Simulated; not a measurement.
# Te2Pt (Moncheite) (P-3m1): further runs

Runs on Te2Pt (Moncheite). Level: PBE. Tasks: single point, equation of state.

Program: an electronic-structure code. These are calculated values, not measurements. Logs are shortened: lines on timing, memory, paths and dates and some standing lists are left out, and cuts for length are marked.

### Step 1. Starting point

Symmetry: P-3m1, No. 164, trigonal system. Conventional cell: a = 4.010 Å, b = 4.010 Å, c = 5.201 Å, α = 90.00°, β = 90.00°, γ = 120.00°. Pt (site symmetry -3m) is surrounded by 6 Te at 2.66 Å. Around Te (site symmetry 3m) lie 3 Pt at 2.66 Å.

### Step 2. Single point, PBE, 22.69 Å³/atom (volume scaled by 0.94)

The input, input.yaml:

```yaml
crystal:
  lattice:
    - [3.9281402959, 0.0, 0.0]
    - [-1.964070148, 3.4018692859, 0.0]
    - [0.0, 0.0, 5.0948273514]
  atoms:
    - { symbol: Pt, position: [0.0, 0.0, 0.0] }
    - { symbol: Te, position: [0.6666666667, 0.3333333333, 0.75] }
    - { symbol: Te, position: [0.3333333333, 0.6666666667, 0.25] }
hamiltonian:
  xc: pbe
  pseudopotentials: { kind: paw }
kpoints:
  mp_grid: { grid: [8, 8, 5] }
scf:
  occupations: { method: fermi_dirac, width: 0.05 }
output:
  forces: true
  stress: true
  eigenvalues: true
  write_density: true
  write_potential: true
  elf: true
  volumetric_format: npy
```

Potentials or basis: built-in PAW.

On the command line:

```sh
$ dft run input.yaml --threads 2 --pin off --max-ram 5632MiB --backend cpu --events-out ev --progress --plain --runs-dir out
```

What it wrote:

```text
Warning: RAYON_NUM_THREADS=2 ignored (pool sized by the plan → 2); use --threads N
Engine: dft, x86_64-unknown-linux-gnu
Pseudopotentials: kind: paw
Pseudopotential: Pt, paw, valence charge 18, recommended cutoff 420 eV (normal), Pt.paw
Pseudopotential: Te, paw, valence charge 16, recommended cutoff 420 eV (normal), Te.paw
Functional definition: PBE
  parameter kappa = 0.804
  parameter beta = 0.06672455060314922
  exchange = pbe_x(kappa = kappa, mu = beta*pi^2/3)
  correlation = pbe_c(beta = beta)
Crystal: 3 atoms, lattice volume = 68.082 Å³
Basis set: ecut = 420 eV, 1373 PW (Γ), exchange–correlation on 54×54×72 points (8 copies of the dense FFT grid, shifted against one another)
Bands: 30, of which v1, the nominal top of the filled ones, is band 25 counted from 1 (24 counted from 0)
Symmetry: 12 space group operations
Space group: P-3m1 (ITA 164), of the structure as read, at distance tolerance 4.1e-5 Å
k-points: 40 of 320
Non-local potential: Pt, projectors of the file, l = 0: 3, l = 1: 2, l = 2: 2, l = 3: 1
Non-local potential: Te, projectors of the file, l = 0: 2, l = 1: 2, l = 2: 2, l = 3: 2
PAW form: soft (Blöchl's): semilocal exchange-correlation on the pseudo side does not see the compensation charge
PAW one-centre angular grid: Pt, 590 points (default); XC on 64 Gauss nodes
PAW one-centre angular grid: Te, 590 points (default); XC on 64 Gauss nodes
Initial density: superposition of atomic densities (neutral atoms: chi_scale 0, normalization atom), corrected by the library's trained network
Initial wavefunctions: pseudopotential atomic-orbital guess
Functional: x = pbe(κ = 0.804, μ = 0.2195149727645171), c = pbe(β = 0.06672455060314922)
SCF iter   1: F=—  HF=-26483.596463 eV  |F-HF|=—  |Δ(HF+E_count)|=         —  Δρ=2.56e-3  dr2=5.67e-3  ethr=1.77e-3  ⟨swp⟩=6.5  Hψ=5258  notcnv=0
preconditioner: auto → LDOS  [metal: Δε(μ)=0.031 eV  Ē_g=9.591 eV  σ=0.050 eV  W_gap=0.15  n_scr=22 (ndim 8)  ℏωp=21.1 eV  f_vac=0.011  D(μ)=1.82/eV (n_scr^D=8)  β→1.0]
SCF iter   2: F=—  HF=-26483.597279 eV  |F-HF|=—  |Δ(HF+E_count)|=   8.16e-4  Δρ=2.07e-3  dr2=4.68e-3  ethr=1.13e-5  ⟨swp⟩=2.0  Hψ=2560  notcnv=0  defer=6
SCF iter   3: F=—  HF=-26483.595808 eV  |F-HF|=—  |Δ(HF+E_count)|=   1.47e-3  Δρ=3.57e-4  dr2=8.24e-5  ethr=9.36e-6  ⟨swp⟩=2.0  Hψ=2125  notcnv=0  defer=6
SCF iter   4: F=—  HF=-26483.595809 eV  |F-HF|=—  |Δ(HF+E_count)|=   8.05e-7  Δρ=6.10e-5  dr2=2.39e-6  ethr=1.65e-7  ⟨swp⟩=2.0  Hψ=2039  notcnv=0  defer=6
SCF iter   5: F=—  HF=-26483.595810 eV  |F-HF|=—  |Δ(HF+E_count)|=   1.66e-6  Δρ=1.48e-5  dr2=1.10e-7  ethr=4.78e-9  ⟨swp⟩=2.2  Hψ=1907  notcnv=0  defer=6
SCF iter   6: F=-26483.595810 eV  HF=-26483.595810 eV  |F-HF|=2.51e-9  |Δ(HF+E_count)|=   8.36e-8  Δρ=3.08e-6  dr2=5.40e-9  ethr=2.00e-10  ⟨swp⟩=11.1  Hψ=8293  notcnv=0
SCF 1 converged in 6 iterations: F = -26483.595810 eV  dr2 = 5.40e-9
SCF converged after 6 iterations
Free energy (F): -26483.595810 eV
Harris-Foulkes:  -26483.595810 eV  (|F-HF|=2.51e-9)
Internal energy: -26483.581439 eV  (E = F + TS)
E sigma→0 (E₀):  -26483.588625 eV
Entropy (-TS):   -0.014372 eV (-4.791 meV/atom)
Fermi energy:    15.568986 eV
--- Per-component energies (eV) ---
  E_band       = -635.711954
  E_kinetic    = 1009.218865
  E_local      = -4359.832791  (includes V_loc(G=0)·N_el)
  E_nonlocal   = -421.218501
  E_hartree    = 2351.990343
  E_xc         = -515.134691
  E_vxc        = -517.622886  (∫ρ·V_xc dr)
  E_paw        = -18779.870691  (= ΣΔE_a)
  E_vpaw       = -1050.233633  (= ΣTr[D̂ρ^β])
  E_aug_tail   = -0.000161  (compensation charges beyond the density's cutoff)
  E_ewald      = -5768.733811
  E_smearing   = -0.014372  (= −TS)
  E_closure    = 0.000000  (closes the sum)
  Σ components = -26483.595810   (vs F -26483.595810, Δ=0.00e0)
--- Forces (eV/Å), atoms counted from 1 ---
  atom   1  Pt     0.00000000    -0.00000000     0.00000000
  atom   2  Te     0.00000000     0.00000000    -1.84781525
  atom   3  Te    -0.00000000    -0.00000000     1.84781525
  max |Σ_I F_I| component: 2.10e-30 eV/Å
--- Stress (GPa, compression-positive) ---
       19.814263       0.000000      -0.000000
        0.000000      19.814263      -0.000000
       -0.000000      -0.000000      14.841965
  P = ⅓ Tr σ = 18.1568 GPa (181.568 kbar)
--- Band table (eV; the first three rows and the last of 40) ---
  k-point 0: bands = ["-84.1844", "-38.4946", "-38.4946", "-38.3624", "-22.3544", "-22.3544", "-22.3353", "-22.3353", "-22.3348", "-22.3348", "-22.3324", "-22.3272", "-22.3176", "-22.3176", "0.5258", "4.5365", "7.9752", "8.8223", "8.8223", "11.0170", "11.0170", "12.4575", "14.8310", "14.8310", "16.6853", "16.6853", "16.8547", "18.0713", "20.3230", "21.2911"]
  k-point 1: bands = ["-84.1844", "-38.4946", "-38.4946", "-38.3624", "-22.3523", "-22.3523", "-22.3374", "-22.3374", "-22.3341", "-22.3341", "-22.3319", "-22.3277", "-22.3182", "-22.3182", "0.7082", "3.8519", "8.8071", "8.8501", "8.8501", "11.0028", "11.0028", "12.5386", "14.5759", "14.5759", "16.0373", "17.0947", "17.0947", "18.2870", "20.8807", "21.0609"]
  k-point 2: bands = ["-84.1844", "-38.4946", "-38.4946", "-38.3624", "-22.3475", "-22.3475", "-22.3399", "-22.3399", "-22.3358", "-22.3358", "-22.3306", "-22.3288", "-22.3189", "-22.3189", "1.1506", "2.8517", "8.8961", "8.8961", "10.0338", "10.9820", "10.9820", "12.8502", "14.2511", "14.2511", "14.5521", "17.7945", "17.7945", "19.1412", "20.5258", "20.5258"]
  k-point 39: bands = ["-84.1843", "-38.4986", "-38.4974", "-38.3620", "-22.3476", "-22.3456", "-22.3427", "-22.3364", "-22.3341", "-22.3327", "-22.3317", "-22.3221", "-22.3193", "-22.3190", "3.1065", "3.2632", "8.1194", "8.7048", "9.2126", "10.4496", "10.9394", "11.2757", "11.4401", "12.3580", "12.6983", "17.3427", "18.0071", "20.8468", "21.7338", "22.6495"]
```

Run time: 3.5 s. Hardware: 2 threads of Intel Xeon at 2.70GHz, shared host; peak memory 0.42 GiB.

Results:

* Free energy: -26483.5958 eV
* Pressure: 18.2 GPa
* Largest force: 1.848 eV/Å
* Band gap on the k mesh: none (metal or under the smearing width)

Caveat: forces of over 1 eV/Å show positions far from the minimum, so gaps and moduli don't describe the material at rest.

### Step 3. Single point, PBE, 23.18 Å³/atom (volume scaled by 0.96)

Edit input.yaml of step 2 so:

```diff
@@ -2,5 +2,5 @@
   lattice:
-    - [3.9281402959, 0.0, 0.0]
-    - [-1.964070148, 3.4018692859, 0.0]
-    - [0.0, 0.0, 5.0948273514]
+    - [3.9558041672, 0.0, 0.0]
+    - [-1.9779020836, 3.4258269012, 0.0]
+    - [0.0, 0.0, 5.1307075994]
   atoms:
```

Potentials or basis: built-in PAW.

On the command line:

```sh
$ dft run input.yaml --threads 2 --pin off --max-ram 5632MiB --backend cpu --events-out ev --progress --plain --runs-dir out
```

It took 4.3 s on 2 threads of Intel Xeon at 2.70GHz, shared host; peak memory 0.42 GiB.

It converged, with:

- Free energy: -26483.7438 eV
- Pressure: 14.6 GPa
- Largest force: 1.538 eV/Å
- Band gap on the k mesh: none (metal or under the smearing width)

Caveat: forces of over 1 eV/Å show positions far from the minimum, so gaps and moduli don't describe the material at rest.

### Step 4. Single point, PBE, 23.66 Å³/atom (volume scaled by 0.98)

Edit input.yaml of step 3 so:

```diff
@@ -2,5 +2,5 @@
   lattice:
-    - [3.9558041672, 0.0, 0.0]
-    - [-1.9779020836, 3.4258269012, 0.0]
-    - [0.0, 0.0, 5.1307075994]
+    - [3.9830864374, 0.0, 0.0]
+    - [-1.9915432187, 3.4494540403, 0.0]
+    - [0.0, 0.0, 5.166092908]
   atoms:
```

On the command line:

```sh
$ dft run input.yaml --threads 2 --pin off --max-ram 5632MiB --backend cpu --events-out ev --progress --plain --runs-dir out
```

Wall time 4.1 s (2 threads of Intel Xeon at 2.70GHz, shared host); peak memory 0.42 GiB.

Results (log left out):

```
Free energy            : -26483.8616 eV
Pressure               : 11.5 GPa
Largest force          : 1.254 eV/Å
Band gap on the k mesh : none (metal or under the smearing width)
```

Caveat: forces of over 1 eV/Å show positions far from the minimum, so gaps and moduli don't describe the material at rest.

### Step 5. Single point, PBE, 24.14 Å³/atom

Edit input.yaml of step 4 so:

```diff
@@ -2,5 +2,5 @@
   lattice:
-    - [3.9830864374, 0.0, 0.0]
-    - [-1.9915432187, 3.4494540403, 0.0]
-    - [0.0, 0.0, 5.166092908]
+    - [4.01, 0.0, 0.0]
+    - [-2.005, 3.4727618692, 0.0]
+    - [0.0, 0.0, 5.201]
   atoms:
```

On the command line:

```sh
$ dft run input.yaml --threads 2 --pin off --max-ram 5632MiB --backend cpu --events-out ev --progress --plain --runs-dir out
```

Run time: 4.3 s. Hardware: 2 threads of Intel Xeon at 2.70GHz, shared host; peak memory 0.42 GiB.

It converged, with:

* Free energy: -26483.9525 eV
* Pressure: 8.7 GPa
* Largest force: 0.994 eV/Å
* Band gap on the k mesh: none (metal or under the smearing width)

### Step 6. Single point, PBE, 24.63 Å³/atom (volume scaled by 1.02)

Edit input.yaml of step 5 so:

```diff
@@ -2,5 +2,5 @@
   lattice:
-    - [4.01, 0.0, 0.0]
-    - [-2.005, 3.4727618692, 0.0]
-    - [0.0, 0.0, 5.201]
+    - [4.0365570653, 0.0, 0.0]
+    - [-2.0182785327, 3.4957609624, 0.0]
+    - [0.0, 0.0, 5.2354447124]
   atoms:
@@ -20,5 +20 @@
   eigenvalues: true
-  write_density: true
-  write_potential: true
-  elf: true
-  volumetric_format: npy
```

Potentials or basis: built-in PAW.

On the command line:

```sh
$ dft run input.yaml --threads 2 --pin off --max-ram 5632MiB --backend cpu --events-out ev --progress --plain --runs-dir out
```

Run time: 3.5 s. Hardware: 2 threads of Intel Xeon at 2.70GHz, shared host; peak memory 0.41 GiB.

Results (log left out):

```
Free energy            : -26484.0192 eV
Pressure               : 6.1 GPa
Largest force          : 0.756 eV/Å
Band gap on the k mesh : none (metal or under the smearing width)
```

### Step 7. Single point, PBE, 25.11 Å³/atom (volume scaled by 1.04)

Edit input.yaml of step 6 so:

```diff
@@ -2,5 +2,5 @@
   lattice:
-    - [4.0365570653, 0.0, 0.0]
-    - [-2.0182785327, 3.4957609624, 0.0]
-    - [0.0, 0.0, 5.2354447124]
+    - [4.0627692093, 0.0, 0.0]
+    - [-2.0313846047, 3.518461345, 0.0]
+    - [0.0, 0.0, 5.2694420593]
   atoms:
@@ -20 +20,5 @@
   eigenvalues: true
+  write_density: true
+  write_potential: true
+  elf: true
+  volumetric_format: npy
```

On the command line:

```sh
$ dft run input.yaml --threads 2 --pin off --max-ram 5632MiB --backend cpu --events-out ev --progress --plain --runs-dir out
```

Run time: 4.2 s. Hardware: 2 threads of Intel Xeon at 2.70GHz, shared host; peak memory 0.43 GiB.

Results (log left out):

```yaml
Free_energy: -26484.0644 eV
Pressure: 3.9 GPa
Largest_force: 0.537 eV/Å
Band_gap_on_the_k_mesh: none (metal or under the smearing width)
```

### Step 8. Single point, PBE, 25.59 Å³/atom (volume scaled by 1.06)

Edit input.yaml of step 7 so:

```diff
@@ -2,5 +2,5 @@
   lattice:
-    - [4.0627692093, 0.0, 0.0]
-    - [-2.0313846047, 3.518461345, 0.0]
-    - [0.0, 0.0, 5.2694420593]
+    - [4.0886474179, 0.0, 0.0]
+    - [-2.044323709, 3.5408725311, 0.0]
+    - [0.0, 0.0, 5.3030062894]
   atoms:
@@ -20,5 +20 @@
   eigenvalues: true
-  write_density: true
-  write_potential: true
-  elf: true
-  volumetric_format: npy
```

On the command line:

```sh
$ dft run input.yaml --threads 2 --pin off --max-ram 5632MiB --backend cpu --events-out ev --progress --plain --runs-dir out
```

It took 3 s on 2 threads of Intel Xeon at 2.70GHz, shared host; peak memory 0.42 GiB.

The run converged. Its results:

```
Free energy            : -26484.0902 eV
Pressure               : 1.9 GPa
Largest force          : 0.336 eV/Å
Band gap on the k mesh : none (metal or under the smearing width)
```

### Step 9. Equation of state, PBE

Potentials or basis: built-in PAW.

This step only gathers the single runs of the series.

What came out:

| Item | Value |
| --- | --- |
| Equilibrium volume | 26.09 Å³/atom (rough: see the caveat) |
| Bulk modulus at fixed shape and positions | 92 GPa (rough) |

Energy against volume, from the lowest point:
```csv
volume (Å³/atom),energy (meV/atom)
22.694,164.80
23.177,115.48
23.660,76.20
24.143,45.91
24.626,23.66
25.108,8.61
25.591,0.00
```

Caveat: the minimum lies near or beyond the end of the volumes run; the cell was scaled at fixed shape and fractional positions, which overstates the stiffness of a crystal with free parameters, most of all of layers and chains. Spin-orbit coupling is left out, which matters for the levels of Pt, Te.
